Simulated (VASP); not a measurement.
Crystal: NbB2.

```
Nb B
1.0
     3.08600    0.00000    0.00000
    -1.54300    2.67255    0.00000
     0.00000    0.00000    3.30600
Nb B
1 2
Direct
  0.00000 0.00000 0.00000
  0.33333 0.66667 0.50000
  0.66667 0.33333 0.50000
```

- Program: VASP 6.6.1
- Task: relaxation of cell and atoms
- Functional: PBE
- Potentials or basis: VASP PAW PBE potentials, release 64 (Nb_sv, B)
- Cutoff: 600 eV
- k mesh: 14 × 14 × 12
- Occupations: gaussian, width 0.05 eV
- Spin: no spin polarisation

At the start: pressure 6.1 GPa; volume 9.09 Å³/atom.

Where does the relaxation end?

Over 5 steps the energy falls by 3.3 meV/atom and the volume is 9.27 Å³/atom (+1.9 %); space group P6/mmm (No. 191, to 0.05 Å).

Step by step:
| step | energy change (eV) | largest force (eV/Å) | pressure (GPa) | volume (Å³) |
| --- | --- | --- | --- | --- |
| 1 | 0.0000 | 0.0000 | 6.05 | 27.27 |
| 2 | 0.0116 | 0.0000 | -8.06 | 28.64 |
| 3 | -0.0100 | 0.0000 | 0.18 | 27.81 |
| 4 | -0.0100 | 0.0000 | -0.17 | 27.83 |
| 5 | -0.0100 | 0.0000 | 0.12 | 27.80 |

Final structure:
```
Nb B
1.0
     3.10736    0.00000    0.00000
    -1.55368    2.69105    0.00000
     0.00000    0.00000    3.32406
Nb B
1 2
Direct
  0.00000 0.00000 0.00000
  0.33333 0.66667 0.50000
  0.66667 0.33333 0.50000
```

Timing: the PBE cell relaxation behind this (3 atoms in its input) took 6.9 min (wall time) on one MPI rank of Intel Xeon Platinum 8259CL (Skylake/Cascade Lake). The command was `mpirun -np 1 vasp_std > vasp.out`. The host was shared with other jobs.
